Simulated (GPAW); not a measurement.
Runs of GPAW 26.7.0 on SiNi3. Symmetry: Pm-3m, No. 221, cubic system. The conventional cell has a = 3.542 Å, b = 3.542 Å, c = 3.542 Å, α = 90.00°, β = 90.00°, γ = 90.00°. Ni (site symmetry 4/mmm) is surrounded by 8 Ni at 2.50 Å and 4 Si at 2.50 Å. Si (site symmetry m-3m) has 12 Ni at 2.50 Å as nearest neighbours. 

| task | level | U | cell | k mesh | band path | band points | optimizer | fmax | max steps | gap on the mesh (eV) | pressure (GPa) | moment (μB) | relaxed volume (Å³/atom) |
| --- | --- | --- | --- | --- | --- | --- | --- | --- | --- | --- | --- | --- | --- |
| band structure | PBEsol+U | Ni d U = 3 eV | as given | 7 × 7 × 7 | GXMGRX,MR | 60 | - | - | - | - | (a) | 0.17 | - |
| relaxation of cell and atoms | PBEsol+D3 | - | relaxed | 6 × 6 × 6 | - | - | BFGS | 0.02 eV/Å | 60 | none | -0.3 | 0.00 | 10.22 |
| band structure | PBEsol | - | as given | 6 × 6 × 6 | GXMGRX,MR | 60 | - | - | - | - | -12.0 | 0.00 | - |
| relaxation of cell and atoms | PBEsol+D4 | - | relaxed | 6 × 6 × 6 | - | - | BFGS | 0.02 eV/Å | 60 | none | -0.2 | 0.00 | 10.33 |
| band structure | PBEsol+U | Ni d U = 6 eV | as given | 7 × 7 × 7 | GXMGRX,MR | 60 | - | - | - | - | -9.7 | (b) | - |

Alike in all rows: potentials or basis PAW data sets generated in the run's folder for this functional, pw; spin collinear, ferromagnetic start; cutoff (eV) 600; smearing fermi-dirac 0.05 eV.

Estimate the missing entries.

(a) -15.3; (b) 2.00.

Caveats: the stock nickel data set gives pressures a few GPa off other programs; the U is typed as a test and isn't derived for this compound (some runs); each step starts from the last one's moments, so a moment once lost doesn't come back (some runs); the real-space grid changes only in steps as the cell moves (some runs); pairwise dispersion overbinds metals, which lowers pressure and volume (some runs).

A k mesh can miss the band edges.

A gap of «none» marks a metal or a gap under the smearing width.

Not every run made on this cell is shown here.

Wall time of the runs with 4 atoms in the input: PBEsol band structure, 1.7 min; PBEsol+D3 cell relaxation, 3.3 min; PBEsol+D4 cell relaxation, 3.4 min; PBEsol+U band structure (2 runs), 3.4 to 3.7 min each. They ran on one thread of various Arm Neoverse and Intel Xeon processors. The times give a sense of scale, and aren't a controlled comparison. The hosts were shared with other jobs, which can slow a run.
